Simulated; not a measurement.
# CaF2: Mn on a Ca site

Method: DFT PBE, scalar-relativistic, plane waves, PAW. Settings: 420 eV cutoff, 2×2×2 k-mesh, shifted by half a step, Gaussian smearing of 0.01 eV, collinear spin.

Host crystal, relaxed:

```cif
data_structure
_symmetry_space_group_name_H-M 'P 1'
_symmetry_Int_Tables_number 1
_cell_length_a 3.8974
_cell_length_b 3.8974
_cell_length_c 3.8974
_cell_angle_alpha 60.000
_cell_angle_beta 60.000
_cell_angle_gamma 60.000
_cell_volume 41.86
loop_
_atom_site_label
_atom_site_type_symbol
_atom_site_fract_x
_atom_site_fract_y
_atom_site_fract_z
_atom_site_occupancy
Ca1 Ca 0.00000 0.00000 0.00000 1
F1 F 0.75000 0.75000 0.75000 1
F2 F 0.25000 0.25000 0.25000 1
```

Supercell of 48 atoms, rows in host cell vectors: 1 -3 1; 1 1 1; -3 1 1. Atoms relax at the host's cell, keeping the symmetry that the supercell leaves at the site. The cell is small, so energies carry finite-size errors of tenths of an eV. The host's Kohn–Sham gap is 7.14 eV. Atoms are taken from and returned to the elements' standard states. Charged cells are corrected for image charges with the computed static dielectric tensor (mean 8.7) and aligned with the host's potential at far atoms (alignment terms reach 0.17 eV; the program doubts the alignment in some charges, where it is up to 0.17 eV). No band-filling term is added, and the Fermi level counts from the host's valence band top.

Defect: Mn on a Ca site at (0.000, 0.000, 0.000) of the host cell.

Problem. What is the formation energy of the neutral defect?

Solution. 5.11 eV.

Problem. Does the neutral defect carry a moment, and how do its surroundings relax?

Solution. It changes the cell's moment by 5.00 μB. The nearest neighbours before are 8 F at 2.39 Å; after relaxation the atoms near the site are 8 F at 2.33 Å; the largest move is 0.06 Å.

Problem. Charges +1, 0, -1 were computed. Which is stable where in the gap?

Solution. Among the charges computed the stable one is +1 at the valence band top, changing to 0 at 1.41 eV, changing to -1 at 6.95 eV. In charge +1, -1 the cell has partly filled bands: a level of the defect may be part filled, the carrier may sit in the host's bands, or levels may cross between the k points, so transitions that involve it are doubtful. Levels between neighbouring charges: (+1/0) 1.41 eV, (0/-1) 6.95 eV.

Timing: 7 of the runs behind this took 3.8 s to 2.6 min of wall time each (median 86 s), on 1 to 10 threads of Arm Neoverse V2 or Intel Xeon Platinum 8259CL (Skylake/Cascade Lake), where recorded. For example: PBE single point, 4.8 s on 4 threads; PBE relaxation (3 runs), 86 s to 2.6 min each on 4 threads. Launch command of the longest: `dft run input.yaml --threads 4 --pin off --max-ram 6144MiB --backend cpu --events-out ev --progress --plain --runs-dir out`. This isn't a like-for-like benchmark. Some machines were shared with other jobs. The program was a development build.
